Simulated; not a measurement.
A 5-atom cell of K2HgO2 started from a crystallographic database was relaxed with 4 functionals, cell and atoms free, the symmetry of the start kept (meshes: PBE 8×8×8, r2SCAN 8×8×8, PBEsol 8×8×8, LDA 8×8×8). No spin polarisation and no zero-point or thermal motion.

The LDA result:
```cif
data_structure
_symmetry_space_group_name_H-M 'I4/mmm'
_symmetry_Int_Tables_number 139
_cell_length_a 3.7772
_cell_length_b 3.7772
_cell_length_c 13.6778
_cell_angle_alpha 90.000
_cell_angle_beta 90.000
_cell_angle_gamma 90.000
_cell_volume 195.14
loop_
_atom_site_label
_atom_site_type_symbol
_atom_site_symmetry_multiplicity
_atom_site_Wyckoff_symbol
_atom_site_fract_x
_atom_site_fract_y
_atom_site_fract_z
_atom_site_occupancy
K1 K 4 e 0.00000 0.00000 0.32919 1
Hg1 Hg 2 a 0.00000 0.00000 0.00000 1
O1 O 4 e 0.00000 0.00000 0.14211 1
```

Space group I4/mmm (No. 139), tetragonal; conventional cell a = 3.777 Å, c = 13.678 Å, 19.51 Å³ an atom. K has 5 O at 2.56–2.70 Å; Hg has 2 O at 1.94 Å; O has 1 Hg at 1.94 Å and 5 K at 2.56–2.70 Å.

Task: Order the functionals by the relaxed volume, smallest first.
A. r2SCAN
B. PBE
C. LDA
D. PBEsol

Result: C (19.51 Å³/atom), D (20.99 Å³/atom), A (21.22 Å³/atom), B (22.45 Å³/atom).

Task: How does the cell change with PBEsol?

Result: a = 3.891 Å, c = 13.863 Å; the volume differs by +7.6 % from LDA's. K is surrounded by 5 O at 2.62–2.78 Å; Hg is surrounded by 2 O at 1.96 Å; O is surrounded by 1 Hg at 1.96 Å and 5 K at 2.62–2.78 Å.

Task: What lattice does r2SCAN give?

Result: a = 3.899 Å, c = 13.955 Å; the volume differs by +8.7 % from LDA's. K is surrounded by 5 O at 2.64–2.79 Å; Hg is surrounded by 2 O at 1.97 Å; O is surrounded by 1 Hg at 1.97 Å and 5 K at 2.64–2.79 Å.

Task: Held at the r2SCAN cell, what mean stress do LDA and PBE find, and does its sign point to their own minimum?

Result: Yes. LDA -3.19 GPa, and its relaxed volume is -8.0 % from r2SCAN's; PBE +2.04 GPa, and its relaxed volume is +5.8 % from r2SCAN's. Compression counts positive, so a positive stress asks for a larger cell.

Wall times with 5 atoms in the input: LDA single point, 9.8 s; PBE band structure, 11 s; PBE relaxation, 31 s; PBEsol relaxation, 47 s; LDA relaxation, 50 s; r2SCAN relaxation, 87 s. They ran on 2 threads (processor not recorded). Launch command: `dft run input.yaml --threads 2 --pin off --max-ram 29491MiB --backend cpu --events-out ev --progress --plain --runs-dir out`. Each time covers all that its run computed. The program was a development build.
